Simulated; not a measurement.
## NiAg2O2: relaxation

Launch command:

```bash
dft run input.yaml --threads 2 --pin off --max-ram 4096MiB --backend cpu --events-out ev --progress --plain --runs-dir out
```

input.yaml:

```yaml
crystal:
  lattice:
    - [0.0, 1.66289449, 15.87022186]
    - [-1.44010742, -0.83144724, 15.87022186]
    - [1.44010742, -0.83144724, 15.87022186]
  atoms:
    - { symbol: Ag, position: [0.10685, 0.10685, 0.10685], spin: 0.0 }
    - { symbol: Ag, position: [0.60685, 0.60685, 0.60685], spin: 0.0 }
    - { symbol: Ag, position: [0.39315, 0.39315, 0.39315], spin: 0.0 }
    - { symbol: Ag, position: [0.89315, 0.89315, 0.89315], spin: 0.0 }
    - { symbol: O, position: [0.1881, 0.1881, 0.1881], spin: 0.0 }
    - { symbol: O, position: [0.6881, 0.6881, 0.6881], spin: 0.0 }
    - { symbol: O, position: [0.3119, 0.3119, 0.3119], spin: 0.0 }
    - { symbol: O, position: [0.8119, 0.8119, 0.8119], spin: 0.0 }
    - { symbol: Ni, position: [0.0, 0.0, 0.0], spin: 2.0 }
    - { symbol: Ni, position: [0.5, 0.5, 0.5], spin: -2.0 }
kpoints:
  mp_grid: { grid: [7, 7, 7], shift: [0, 0, 0] }
magnetization:
  spin_polarized: true
scf:
  occupations: { method: fermi_dirac }
  lower_state_search: "off"
hamiltonian:
  pseudopotentials: { kind: paw }
  xc: pbe
  hubbard:
    projectors: all-electron-ortho-atomic
    sites: [{ species: Ni, l: d, u: 7.11, j: 0.94 }]
basis:
  ecutwfc: 420
  fft_grid_basis: typed
relax:
  max_steps: 40
  cell: { p_target: 5.0 }
output:
  forces: true
  stress: true
  eigenvalues: true
  bader: true
  populations: true
  elf: true
  write_potential: true
  volumetric_format: npy
  dos:
    e_range: [-12, 8]
    de: 0.05
    projected: { site_lists: { Ag: [Ag], Ni: [Ni], O: [O] } }
  write_density: true
checkpoint:
  read: saved_state
```

Origin of the cell: a database entry, scaled a little.

The smearing width isn't typed, so it takes its default of 0.1 eV.

The saved state is a converged single point of the same cell, with its larger moments on Ni9 up, Ni10 down.

Steps («new basis» is an SCF on plane waves selected anew at the same cell):

```tsv
step	ΔH (meV/atom)	max force component (eV/Å)	P (GPa)	volume (Å³)	SCF iterations	step was
1	0.0	1.480	17.09	114.02	11	accepted
2	-34.6	1.115	9.02	118.89	11	accepted
3	-62.0	0.420	5.43	120.51	11	accepted
4	-66.8	0.058	4.46	120.74	10	accepted
5	-66.9	0.147	5.83	119.85	8	rejected
6	-67.1	0.003	4.97	120.41	14	accepted
7	-67.2	0.000	5.00	120.40	9	accepted
8	-70.8	0.001	5.39	120.40	10	new basis
9	-70.8	0.002	5.03	120.73	7	accepted
10	-70.8	0.001	5.00	120.76	8	accepted
11	-70.9	0.001	5.00	120.76	8	new basis
```

Before:

Space group R-3m (No. 166); the run's cell has a = 15.957 Å, b = 15.957 Å, c = 15.957 Å, α = 10.36°, β = 10.36°, γ = 10.36°. Shortest distances: Ni–O 1.95 Å, Ag–O 2.47 Å, O–O 2.63 Å, Ag–Ag 2.79 Å, Ni–Ni 2.88 Å, Ag–Ni 3.30 Å.

After:

Space group R-3m (No. 166); the run's cell has a = 15.414 Å, b = 15.414 Å, c = 15.414 Å, α = 11.23°, β = 11.23°, γ = 11.23°. Shortest distances: Ni–O 2.07 Å, Ag–O 2.38 Å, Ag–Ag 2.79 Å, O–O 2.83 Å, Ni–Ni 3.02 Å, Ag–Ni 3.24 Å.

```yaml
crystal:
  lattice:
    - [0.00000, 1.74210, 15.31519]
    - [-1.50870, -0.87105, 15.31519]
    - [1.50870, -0.87105, 15.31519]
  atoms:
    - { symbol: Ag, position: [0.10711, 0.10711, 0.10711] }
    - { symbol: Ag, position: [0.60712, 0.60712, 0.60712] }
    - { symbol: Ag, position: [0.39288, 0.39288, 0.39288] }
    - { symbol: Ag, position: [0.89289, 0.89289, 0.89289] }
    - { symbol: O, position: [0.19099, 0.19099, 0.19099] }
    - { symbol: O, position: [0.69098, 0.69098, 0.69098] }
    - { symbol: O, position: [0.30902, 0.30902, 0.30902] }
    - { symbol: O, position: [0.80901, 0.80901, 0.80901] }
    - { symbol: Ni, position: [0.00000, 0.00000, 0.00000] }
    - { symbol: Ni, position: [0.50000, 0.50000, 0.50000] }
```

| Property | Result |
| --- | --- |
| Enthalpy lowered by | 70.9 meV/atom |
| Volume change | 5.91 % |
| Final pressure | 5.00 GPa |
| Relaxation steps listed | 11 |
| Gap on the mesh | none (metal) |
| Site moments at the end (small spheres, which read low) | Ni9 +1.6, Ni10 -1.6 μB |
| Total moment | 0.00 μB |

Caveats: the k mesh is coarse if the cell is a metal; the magnetic state was chosen at the start cell and may not be the lowest after relaxing; the relaxation held the start's symmetry, so the end may be a saddle point.

The run took 9.2 min on 2 threads of Arm Neoverse V2 (shared host), peak memory 2.3 GiB, from a saved density.
